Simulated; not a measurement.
## SnSe (Pmmn), rigid cleavage

Level of theory: DFT PBEsol, scalar-relativistic, plane waves, PAW. The runs took a 420 eV cutoff, a Γ-centred 13×7×4 mesh and Gaussian smearing (0.15 eV). No spin polarisation. Energies are free energies at this smearing, counted from the undisturbed cell; pressure is positive in compression.

The starting cell (relaxed at this level; this form isn't the usual structure):

```yaml
crystal:
  lattice:
    - [0.00000, 0.00000, -3.00069]
    - [-5.77462, 0.00000, 0.00000]
    - [0.00000, 11.90666, 0.00000]
  atoms:
    - { symbol: Sn, position: [0.00011, 0.50000, 0.86833] }
    - { symbol: Sn, position: [0.00011, 0.50000, 0.13167] }
    - { symbol: Sn, position: [0.99989, 0.00000, 0.36833] }
    - { symbol: Sn, position: [0.99989, 0.00000, 0.63167] }
    - { symbol: Se, position: [0.00004, 0.50000, 0.64165] }
    - { symbol: Se, position: [0.00004, 0.50000, 0.35835] }
    - { symbol: Se, position: [0.99996, 0.00000, 0.14165] }
    - { symbol: Se, position: [0.99996, 0.00000, 0.85835] }
```

The cut lies on the cell's a–b face, a (0 1 0) plane (indices in the standard cell, whose axes needn't be the Cartesian ones shown) of area 17.33 Å², between layers 3.14 Å apart. Vector c is lengthened by d along the normal with the atoms' Cartesian places fixed: one unrelaxed cut a cell. The cell is metallic on the mesh throughout.

| d (Å) | energy (J/m²) |
| --- | --- |
| -0.30 | 0.14 |
| 0.00 | 0.00 |
| 0.25 | 0.03 |
| 0.50 | 0.11 |
| 1.00 | 0.25 |
| 2.00 | 0.37 |
| 3.00 | 0.39 |
| 6.00 | 0.40 |

Cost: 8 runs of about 14 core-minutes in all, on Arm Neoverse V2 (shared hosts).